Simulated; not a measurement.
**How much do the gradients of Mg3Si2H4O9 depend on the method?**

Cell: a Materials Project structure (computed, not necessarily an observed phase).

Space group P31m (No. 157); a = 5.3714, c = 7.3776 Å, γ = 120.00°.

```csv
site,Wyckoff,site symmetry,x,y,z
Mg,3c,..m,0.3314,0.0000,0.4588
Si,2b,3..,0.3333,0.6667,0.0772
H6,1a,3.m,0.0000,0.0000,0.1770
H7,3c,..m,0.3495,0.3495,0.7228
O10,1a,3.m,0.0000,0.0000,0.3081
O11,2b,3..,0.3333,0.6667,0.2954
O13,3c,..m,0.5114,0.0000,0.9941
O16,3c,..m,0.6646,0.0000,0.5915
```

One atom of each set is listed.

First run. All values are calculated (DFT, PBE, plane waves and PAW, scalar-relativistic, 420 eV cutoff, Γ-centred 5×5×3 k-points, Fermi–Dirac smearing 0.02 eV), not measured.

```tsv
site	V_zz (10²¹ V/m²)	η
Mg	0.71	0.86
Si	-1.98	0.00
H6	4.48	0.00
H7	4.18	0.01
O10	13.86	0.00
O11	5.39	0.00
O13	9.67	0.26
O16	12.80	0.00
```

Second run. The same atoms and settings, except that the functional is r2SCAN and the cutoff is 500 eV.

**Question.** What does the second run give?

**Answer.** 

```csv
site,V_zz,η,change of V_zz
Mg,0.70,0.87,-0.01
Si,-2.02,0.00,-0.04
H6,4.41,0.00,-0.07
H7,4.10,0.01,-0.08
O10,14.37,0.00,+0.51
O11,5.30,0.00,-0.09
O13,9.59,0.25,-0.08
O16,13.21,0.01,+0.41
```

The largest change of V_zz is on O10, from 13.86 to 14.37. In per cent, |V_zz| changes by -1 on Mg, +2 on Si, -2 on H, -2 to +4 on O (all sites that start above 0.5).

For the second run: At this cell the principal stresses reach 6 GPa in size with r2SCAN, which can matter for small gradients. The largest force is 0.6 eV/Å, so the atoms aren't at the calculated equilibrium and relaxing them would move these values.

Run times: of two timed runs behind this (inputs of 18 atoms), the shorter needed 22 s of wall time and the longer 47 s, on one thread of Arm Neoverse V1. Launch command: `dft run input.yaml --threads 1 --pin off --max-ram 2560MiB --backend cpu --events-out ev --progress --plain --runs-dir out`. The hosts were shared, and the program was a development build.
